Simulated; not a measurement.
## HoS: no result

We look at HoS: a measured crystal structure (space group Fm-3m), with 2 atoms per cell. Source: COD entry 9008646; the sample's temperature and pressure aren't taken into account, and it need not be the stable phase.

These are results of DFT, PBE, PAW, plane waves, scalar-relativistic, not measurements.

```yaml
crystal:
  lattice:
    - [0.0, 2.7325, 2.7325]
    - [2.7325, 0.0, 2.7325]
    - [2.7325, 2.7325, 0.0]
  atoms:
    - { symbol: Ho, position: [0.0, 0.0, 0.0] }
    - { symbol: S, position: [0.5, 0.5, 0.5] }
hamiltonian:
  xc: pbe
  pseudopotentials: { kind: paw }
basis:
  ecutwfc: 420
kpoints:
  mp_grid: { grid: [6, 6, 6] }
scf:
  occupations: { method: fermi_dirac, width: 0.05 }
  lower_state_search: "off"
  algorithm: density_mixing
  max_iter: 50
  mixing: { algorithm: anderson, ndim: 1, beta: 0.3, preconditioner: none }
output:
  forces: true
  stress: true
```

The starting density is a sum of atomic densities corrected by a trained network, so it is already close to self-consistency.

Spin–orbit coupling is left out, so orbital moments of the f shell are missing. A semilocal functional without U tends to delocalise d and f electrons. Spin is off, though the compound may be magnetic.

Command:
```sh
dft run input.yaml --threads 2 --pin off --max-ram 5120MiB --backend cpu --events-out ev --progress --plain --runs-dir out
```

It took 6.7 s on 2 threads of Arm Neoverse V1, on a shared host, peak memory 0.27 GiB.

```
SCF iter   1: F=—  HF=-12223.153784 eV  |F-HF|=—  |Δ(HF+E_count)|=         —  Δρ=2.14e-3  dr2=8.63e-4  ethr=1.77e-3  ⟨swp⟩=5.8  Hψ=1538  notcnv=0
SCF iter   2: F=—  HF=-12223.153662 eV  |F-HF|=—  |Δ(HF+E_count)|=   1.22e-4  Δρ=3.27e-3  dr2=2.85e-3  ethr=3.20e-6  ⟨swp⟩=2.4  Hψ=714  notcnv=0
SCF iter   3: F=—  HF=-12223.155276 eV  |F-HF|=—  |Δ(HF+E_count)|=   1.61e-3  Δρ=6.61e-3  dr2=1.46e-2  ethr=3.20e-6  ⟨swp⟩=2.5  Hψ=591  notcnv=0
SCF iter   4: F=—  HF=-12223.162771 eV  |F-HF|=—  |Δ(HF+E_count)|=   7.49e-3  Δρ=1.49e-2  dr2=7.59e-2  ethr=3.20e-6  ⟨swp⟩=3.0  Hψ=752  notcnv=0
SCF iter   5: F=—  HF=-12223.201233 eV  |F-HF|=—  |Δ(HF+E_count)|=   3.85e-2  Δρ=3.24e-2  dr2=3.60e-1  ethr=3.20e-6  ⟨swp⟩=3.6  Hψ=1122  notcnv=0
SCF iter   6: F=—  HF=-12223.392964 eV  |F-HF|=—  |Δ(HF+E_count)|=   1.92e-1  Δρ=8.24e-2  dr2=2.33e0  ethr=3.20e-6  ⟨swp⟩=4.6  Hψ=1150  notcnv=0
SCF iter   7: F=—  HF=-12224.559994 eV  |F-HF|=—  |Δ(HF+E_count)|=    1.17e0  Δρ=1.72e-1  dr2=1.07e1  ethr=3.20e-6  ⟨swp⟩=4.9  Hψ=1429  notcnv=0
SCF iter   8: F=—  HF=-12232.520008 eV  |F-HF|=—  |Δ(HF+E_count)|=    7.96e0  Δρ=7.26e-1  dr2=1.81e2  ethr=3.20e-6  ⟨swp⟩=9.5  Hψ=4509  notcnv=0  defer=8
automatic band count: the SCF goes on with 24 bands, as 19 were too few: the levels above may hold too much charge
SCF iter   9: F=—  HF=-12336.198405 eV  |F-HF|=—  |Δ(HF+E_count)|=    1.04e2  Δρ=9.33e-1  dr2=3.27e2  ethr=3.20e-6  ⟨swp⟩=6.2  Hψ=2027  notcnv=0  defer=17
[... 31 iterations left out ...]
SCF iter  41: F=—  HF=-12613.182036 eV  |F-HF|=—  |Δ(HF+E_count)|=    2.93e2  Δρ=1.56e0  dr2=1.02e3  ethr=3.20e-6  ⟨swp⟩=7.6  Hψ=2367  notcnv=0  defer=61
SCF iter  42: F=—  HF=-12320.527583 eV  |F-HF|=—  |Δ(HF+E_count)|=    2.93e2  Δρ=1.56e0  dr2=1.02e3  ethr=3.20e-6  ⟨swp⟩=12.7  Hψ=3295  notcnv=0  defer=69
SCF iter  43: F=—  HF=-12613.181761 eV  |F-HF|=—  |Δ(HF+E_count)|=    2.93e2  Δρ=1.56e0  dr2=1.02e3  ethr=3.20e-6  ⟨swp⟩=7.7  Hψ=2375  notcnv=0  defer=61
SCF iter  44: F=—  HF=-12320.529266 eV  |F-HF|=—  |Δ(HF+E_count)|=    2.93e2  Δρ=1.56e0  dr2=1.02e3  ethr=3.20e-6  ⟨swp⟩=12.5  Hψ=3274  notcnv=0  defer=67
SCF iter  45: F=—  HF=-12613.179957 eV  |F-HF|=—  |Δ(HF+E_count)|=    2.93e2  Δρ=1.56e0  dr2=1.02e3  ethr=3.20e-6  ⟨swp⟩=7.6  Hψ=2376  notcnv=0  defer=61
SCF iter  46: F=—  HF=-12320.529020 eV  |F-HF|=—  |Δ(HF+E_count)|=    2.93e2  Δρ=1.56e0  dr2=1.02e3  ethr=3.20e-6  ⟨swp⟩=12.4  Hψ=3246  notcnv=1  defer=69
SCF iter  47: F=—  HF=-12613.179892 eV  |F-HF|=—  |Δ(HF+E_count)|=    2.93e2  Δρ=1.56e0  dr2=1.02e3  ethr=3.20e-6  ⟨swp⟩=7.6  Hψ=2363  notcnv=0  defer=61
SCF iter  48: F=—  HF=-12320.528876 eV  |F-HF|=—  |Δ(HF+E_count)|=    2.93e2  Δρ=1.56e0  dr2=1.02e3  ethr=3.20e-6  ⟨swp⟩=14.4  Hψ=7327  notcnv=0
SCF iter  49: F=—  HF=-12613.180326 eV  |F-HF|=—  |Δ(HF+E_count)|=    2.93e2  Δρ=1.56e0  dr2=1.02e3  ethr=3.20e-6  ⟨swp⟩=14.4  Hψ=6033  notcnv=0
SCF iter  50: F=—  HF=-12320.530733 eV  |F-HF|=—  |Δ(HF+E_count)|=    2.93e2  Δρ=1.56e0  dr2=1.02e3  ethr=3.20e-6  ⟨swp⟩=14.5  Hψ=7906  notcnv=0
did not converge after 50 iterations: dr2 = 1.02e3 (threshold 1.00e-7), under the density mixer `anderson` [...]
```

What is going wrong, and which changes make it converge?

The run falls into a cycle of 2 steps and the residual stays around 1e+03 eV: the energy estimate swings by 290 eV, as each step overshoots and the next one undoes it. The setting at fault is “linear mixing, β 0.3, no preconditioner”: with the default settings (MSR1 mixing, preconditioner Kerker) the same cell converges in 9 iterations, with no gap on the k-mesh. The step is too long for the response of this metal; Kerker's filter doesn't cure it, so long-wavelength sloshing isn't the whole cause. Changes that cure it: a switch to direct minimisation allowed after 20 iterations, with a limit of 50 (28 iterations); mixing history raised to 8 (9 iterations). Makes the iteration stable but too slow for the limit: β lowered to 0.075 (not converged after 50 iterations). No help: Kerker preconditioner added (cycles, last residual 8e+02 eV).
